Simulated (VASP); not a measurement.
# TePt (R-3m) in VASP: electric field gradients with PBE

Aim: the electric field gradients of TePt with PBE.

Program: VASP 6.6.1. These are calculated values, not measurements. Logs are shortened: lines on timing, memory, paths and dates and some standing lists are left out, and cuts for length are marked.

## 1. The structure

The structure is trigonal, space group R-3m (No. 166). Conventional cell: a = 3.963 Å, b = 3.963 Å, c = 19.983 Å, α = 90.00°, β = 90.00°, γ = 120.00°. Te (site symmetry 3m) is surrounded by 3 Pt at 2.59 Å. Around Pt (site symmetry 3m) lie 3 Te at 2.59 Å and 3 Pt at 2.72 Å.

## 2. Electric field gradients, PBE

INCAR reads:

```
SYSTEM = TePt
PREC = Accurate
ENCUT = 520
EDIFF = 1E-8
ISMEAR = -1
SIGMA = 0.08
LREAL = .FALSE.
LASPH = .TRUE.
NELM = 100
ALGO = Fast
ISIF = 2
LWAVE = .FALSE.
LCHARG = .FALSE.
GGA = PE
LEFG = .TRUE.
NBANDS = 24
```

KPOINTS reads:

```
Automatic mesh
0
G
  11 11 11
  0 0 0
```

POSCAR reads:

```
TePt
1.0
    1.9815661262      1.1440577364      6.6610305258
   -1.9815661262      1.1440577364      6.6610305258
    0.0000000000     -2.2881154728      6.6610305258
Te Pt
2 2
Direct
    0.5980000000      0.5980000000      0.5980000000
    0.4020000000      0.4020000000      0.4020000000
    0.8703333333      0.8703333333      0.8703333333
    0.1296666667      0.1296666667      0.1296666667
```

Potentials or basis: VASP PAW PBE potentials, release 64 (Te, Pt).

Started as:

```sh
$ cat potpaw_PBE.64/Te/POTCAR potpaw_PBE.64/Pt/POTCAR > POTCAR
$ mpirun -np 1 vasp_std > vasp.out
```

OUTCAR:

```text
SYSTEM = TePt
   PREC = Accurate
   ENCUT = 520
   EDIFF = 1E-8
   ISMEAR = -1
   LREAL = .FALSE.
   LASPH = .TRUE.
   NELM = 100
   ISIF = 2
   GGA = PE

 ion  position               nearest neighbor table
   1  0.598  0.598  0.598-   3 2.59   3 2.59   3 2.59   4 3.54   4 3.54   4 3.54   2 3.57   2 3.57
                             2 3.57
   2  0.402  0.402  0.402-   4 2.59   4 2.59   4 2.59   3 3.54   3 3.54   3 3.54   1 3.57   1 3.57
                             1 3.57
   3  0.870  0.870  0.870-   1 2.59   1 2.59   1 2.59   4 2.72   4 2.72   4 2.72   2 3.54   2 3.54
                             2 3.54
   4  0.130  0.130  0.130-   2 2.59   2 2.59   2 2.59   3 2.72   3 2.72   3 2.72   1 3.54   1 3.54
                             1 3.54

  LATTYP: Found a trigonal (rhomboedric) cell.
 ALAT       =     7.0430675194
 COS(alpha) =     0.8416845021

  Lattice vectors:

 A1 = (   1.9815661262,   1.1440577364,   6.6610305258)
 A2 = (  -1.9815661262,   1.1440577364,   6.6610305258)
 A3 = (   0.0000000000,  -2.2881154728,   6.6610305258)

Analysis of symmetry for initial positions (statically):
=====================================================================
 Subroutine PRICEL returns:
 Original cell was already a primitive cell.

 Routine SETGRP: Setting up the symmetry group for a
 trigonal (rhombohedral) supercell.

 Subroutine GETGRP returns: Found 12 space group operations
 (whereof 12 operations were pure point group operations)
 out of a pool of 12 trial point group operations.

The static configuration has the point symmetry D_3d.

Analysis of symmetry for dynamics (positions and initial velocities):
=====================================================================
 Subroutine PRICEL returns:
 Original cell was already a primitive cell.

 Routine SETGRP: Setting up the symmetry group for a
 trigonal (rhombohedral) supercell.

 Subroutine GETGRP returns: Found 12 space group operations
 (whereof 12 operations were pure point group operations)
 out of a pool of 12 trial point group operations.

The dynamic configuration has the point symmetry D_3d.

 Subroutine INISYM returns: Found 12 space group operations
 (whereof 12 operations are pure point group operations),
 and found     1 'primitive' translations

----------------------------------------------------------------------------------------

                                     Primitive cell

  volume of cell :      90.6044

  direct lattice vectors                    reciprocal lattice vectors
     1.981566126  1.144057736  6.661030526     0.252325670  0.145680293  0.050042307
    -1.981566126  1.144057736  6.661030526    -0.252325670  0.145680293  0.050042307
     0.000000000 -2.288115473  6.661030526     0.000000000 -0.291360587  0.050042307

  length of vectors
     7.043067519  7.043067519  7.043067519     0.295626832  0.295626832  0.295626832

  position of ions in fractional coordinates (direct lattice)
     0.598000000  0.598000000  0.598000000
     0.402000000  0.402000000  0.402000000
     0.870333333  0.870333333  0.870333333
     0.129666667  0.129666667  0.129666667

  ion indices of the primitive-cell ions
   primitive index   ion index
                 1           1
                 2           2
                 3           3
                 4           4

----------------------------------------------------------------------------------------

 KPOINTS: Automatic mesh

Automatic generation of k-mesh.
 Grid dimensions read from file:
 generate k-points for:   11   11   11

 Generating k-lattice:

  Cartesian coordinates                     Fractional coordinates (reciprocal lattice)
     0.022938697  0.013243663  0.004549301     0.090909091 -0.000000000  0.000000000
[... 42 lines left out ...]
   number of dos      NEDOS =    301   number of ions     NIONS =      4
   total plane-waves  NPLWV = 157464
   dimension x,y,z NGX =    54 NGY =   54 NGZ =   54
   dimension x,y,z NGXF=   108 NGYF=  108 NGZF=  108
   ions per type =               2   2
   NGX,Y,Z   is equivalent  to a cutoff of  12.75, 12.75, 12.75 a.u.
   NGXF,Y,Z  is equivalent  to a cutoff of  25.49, 25.49, 25.49 a.u.
 SYSTEM =  TePt
   PREC   = accura    normal or accurate (medium, high low for compatibility)
   ISTART =      0    job   : 0-new  1-cont  2-samecut
   ICHARG =      2    charge: 1-file 2-atom 10-const
   ISPIN  =      1    spin polarized calculation?
   LNONCOLLINEAR =      F non collinear calculations
   LSORBIT =      F    spin-orbit coupling
   LASPH  =      T    aspherical Exc in radial PAW
   ENCUT  =  520.0 eV  38.22 Ry    6.18 a.u.  13.10 13.10 13.10*2*pi/ulx,y,z
   NELM   =    100;   NELMIN=  2; NELMDL= -5     # of ELM steps
   EDIFF  = 0.1E-07   stopping-criterion for ELM
   LREAL  =      F    real-space projection
   EDIFFG = 0.1E-06   stopping-criterion for IOM
   NSW    =      0    number of steps for IOM
   IBRION =     -1    ionic relax: 0-MD 1-quasi-New 2-CG
   NFREE  =      0    steps in history (QN), initial steepest desc. (CG)
   ISIF   =      2    stress and relaxation
   ISYM   =      2    0-nonsym 1-usesym 2-fastsym
   POTIM  = 0.5000    time-step for ionic-motion
   TEBEG  =    0.0;   TEEND  =   0.0 temperature during run
   PSTRESS=    0.0 pullay stress
   NELECT =      32.0000    total number of electrons
   NUPDOWN=      -1.0000    fix difference up-down
   EMIN   =  10.00;   EMAX   =-10.00  energy-range for DOS
   EFERMI =   0.00;   METHOD = LEGACY
   ISMEAR =    -1;   SIGMA  =   0.08  broadening in eV -4-tet -1-fermi 0-gaus
   EFERMI_NEDOS =   21; number of points for ismear=-14 and -15
   IALGO  =     68    algorithm
   IMIX   =      4    mixing-type and parameters
     AMIX     =   0.40;   BMIX     =  1.00
     AMIX_MAG =   1.60;   BMIX_MAG =  1.00
  volume/ion in A,a.u.               =      22.65       152.86
  Fermi-wavevector in a.u.,A,eV,Ry     =   1.157200  2.186791 18.219723  1.339112
  Thomas-Fermi vector in A             =   2.293814
   LORBIT       =      0    0 simple, 1 ext, 2 COOP (PROOUT), +10 PAW based schemes
   GGA     = PE    functional components
   LHFCALC =     F    Hartree Fock is set to
   AEXX    =    0.0000 exact exchange contribution
   IVDW    =     0    specifies the selected vdW correction
   LEPSILON=     F    determine dielectric tensor
   LRPA    =     F    only Hartree local field effects (RPA)
 non-spin polarized calculation
 RMM-DIIS sequential band-by-band and
  energy-cutoff  :      520.00
  volume of cell :       90.60
 maximum number of plane-waves:      2472
 NGX is ok and might be reduce to    54
   NGX = 27   NGY = 27   NGZ = 27

 number of electron      32.0000000 magnetization

 Free energy of the ion-electron system (eV)
  ---------------------------------------------------
  ext. energy  EPLUGINS =         0.00000000
  ---------------------------------------------------
  free energy    TOTEN  =       -19.82222029 eV

  energy without entropy =      -19.78494608  energy(sigma->0) =      -19.80358318

 E-fermi :   8.4471     XC(G=0): -10.8950

 val. band max:        8.4461966711   @ k =  -0.2727  -0.2727   0.1818
 cond. band min:       8.4518375798   @ k =  -0.0909   0.2727   0.0909
 fundamental gap:      0.0056409086
 Fermi energy:         8.4470553576

 k-point     1 :       0.0000    0.0000    0.0000
  band No.  band energies     occupation
      1      -4.8829      2.00000
      2      -3.3381      2.00000
      3       1.6518      2.00000
      4       2.9486      2.00000
      5       2.9486      2.00000
      6       3.6159      2.00000
[... 637 lines left out ...]
     23      15.2431      0.00000
     24      16.1600      0.00000

 [... further k-points ...]
[... 5 lines left out ...]
  --------------------------------------------------------------------------------------
  -------------------------------------------------------------------------------------
  Total        2.8432330      2.8432330      2.3358898      0.0000000      0.0000000      0.0000000
  in kB       50.2775205     50.2775205     41.3060583      0.0000000      0.0000000      0.0000000
  external PRESSURE =      47.2870331 kB  Pullay stress =       0.0000000 kB

 VOLUME and BASIS-vectors are now :
 -----------------------------------------------------------------------------
  energy-cutoff  :      520.00
  volume of cell :       90.60
      direct lattice vectors                 reciprocal lattice vectors
     1.981566126  1.144057736  6.661030526     0.252325670  0.145680293  0.050042307
    -1.981566126  1.144057736  6.661030526    -0.252325670  0.145680293  0.050042307
     0.000000000 -2.288115473  6.661030526     0.000000000 -0.291360587  0.050042307

 POSITION                                       TOTAL-FORCE (eV/Angst)
 -----------------------------------------------------------------------------------
      0.00000      0.00000     11.94989         0.000000     -0.000000      0.341871
      0.00000      0.00000      8.03320         0.000000      0.000000     -0.341871
      0.00000      0.00000     17.39195         0.000000      0.000000     -0.111400
      0.00000      0.00000      2.59114         0.000000      0.000000      0.111400
 -----------------------------------------------------------------------------------
    total drift:                                0.000000     -0.000000      0.000000

  FREE ENERGIE OF THE ION-ELECTRON SYSTEM (eV)
  ---------------------------------------------------
  free  energy   TOTEN  =       -19.8222202893 eV

  energy  without entropy=      -19.7849460758  energy(sigma->0) =      -19.80358318

 Electric field gradients (V/A^2)
---------------------------------------------------------------------
 ion       V_xx      V_yy      V_zz      V_xy      V_xz      V_yz
---------------------------------------------------------------------
   1      39.390    39.390   -78.780     0.000    -0.000     0.000
   2      39.390    39.390   -78.780    -0.000    -0.000     0.000
   3     -40.509   -40.509    81.018    -0.000    -0.000    -0.000
   4     -40.509   -40.509    81.018     0.000     0.000    -0.000
---------------------------------------------------------------------

 Electric field gradients after diagonalization (V/A^2)
 (convention: |V_zz| > |V_xx| > |V_yy|)
----------------------------------------------------------------------
 ion       V_xx      V_yy      V_zz     asymmetry (V_yy - V_xx)/ V_zz
----------------------------------------------------------------------
   1      39.390    39.390   -78.780       0.000
   2      39.390    39.390   -78.780       0.000
   3     -40.509   -40.509    81.018       0.000
   4     -40.509   -40.509    81.018       0.000
----------------------------------------------------------------------

           NMR quadrupolar parameters

 Cq : quadrupolar parameter    Cq=e*Q*V_zz/h
 eta: asymmetry parameters     (V_yy - V_xx)/ V_zz
 Q  : nuclear electric quadrupole moment in mb (millibarn)
----------------------------------------------------------------------
 ion       Cq(MHz)       eta       Q (mb)
----------------------------------------------------------------------
   1      -0.190       0.000       1.000
   2      -0.190       0.000       1.000
   3       0.196       0.000       1.000
   4       0.196       0.000       1.000
----------------------------------------------------------------------
```

Wall time 25 min (1 thread of Intel Xeon Platinum 8488C (Sapphire Rapids), shared host); peak memory 0.58 GiB.

Results:

```yaml
Free_energy: -19.8222 eV
Pressure: 4.7 GPa
Largest_force: 0.342 eV/Å
Band_gap_on_the_k_mesh: none (metal or under the smearing width)
```

Forces on the atoms (eV/Å):
```
Te   0.000  0.000  0.342
Te   0.000  0.000 -0.342
Pt   0.000  0.000 -0.111
Pt   0.000  0.000  0.111
```

Stress tensor (GPa, compression positive):
```
5.03 0.00 0.00
0.00 5.03 0.00
0.00 0.00 4.13
```

Levels at points of the mesh, in eV from the Fermi level:
| k point | band 12 | band 13 | band 14 | band 15 | band 16 | band 17 | band 18 | band 19 | band 20 | band 21 |
| --- | --- | --- | --- | --- | --- | --- | --- | --- | --- | --- |
| (0.00, 0.00, 0.00) | -2.00 | -1.74 | 0.70 | 0.70 | 0.87 | 1.30 | 2.87 | 2.87 | 4.63 | 6.05 |

Electric field gradients, principal values (V/Å²):
```tsv
atom	Vxx	Vyy	Vzz
1 Te	39.390	39.390	-78.780
2 Te	39.390	39.390	-78.780
3 Pt	-40.509	-40.509	81.018
4 Pt	-40.509	-40.509	81.018
```
